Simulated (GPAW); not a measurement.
A run of GPAW 26.7.0:

Contents of run.py:

```python
from ase.dft.bandgap import bandgap
from ase.io import read, write
from ase.units import GPa
from gpaw import GPAW, PW

atoms = read('POSCAR')

calc = GPAW(mode=PW(450),
            xc='MGGA_X_R2SCAN+MGGA_C_R2SCAN',
            kpts={'size': (6, 6, 6), 'gamma': True},
            occupations={'name': 'fermi-dirac', 'width': 0.05},
            nbands=19,
            maxiter=120,
            txt='gpaw.txt')
atoms.calc = calc
energy = atoms.get_potential_energy()
forces = atoms.get_forces()
stress = atoms.get_stress()
calc.write('gs.gpw')
write('result.traj', atoms)
print(f'Energy: {energy:.6f} eV')
print('Forces (eV/A):')
print(forces.round(4))
print('Stress (GPa):', (stress / GPa).round(3))
print('Fermi level:', round(calc.get_fermi_level(), 4), 'eV')
print(f'Gap: {bandgap(calc)[0]:.4f} eV, direct: {bandgap(calc, direct=True)[0]:.4f} eV')
```

Contents of POSCAR:

```
SbAs
1.0
    2.0327141219      1.1735880455      3.7165943000
   -2.0327141219      1.1735880455      3.7165943000
    0.0000000000     -2.3471760909      3.7165943000
Sb As
1 1
Direct
    0.7709015900      0.7709015900      0.7709015900
    0.2291004100      0.2291004100      0.2291004100
```

Potentials or basis: GPAW PAW data sets (gpaw-data 1.2.1), pw.

The run is started by

```sh
$ OMP_NUM_THREADS=1 python run.py
```

Hardware: 1 thread of AMD EPYC 7R43 64-Core Processor (Zen 3), on a shared host.

Task: How long does it take, and how much memory?

Result: Wall time 44 s on 1 thread of AMD EPYC 7R43 64-Core Processor (Zen 3) (shared host), peak memory 0.28 GiB. Counts: scf iterations 10, plane waves 1161, bands 19, k points 32.
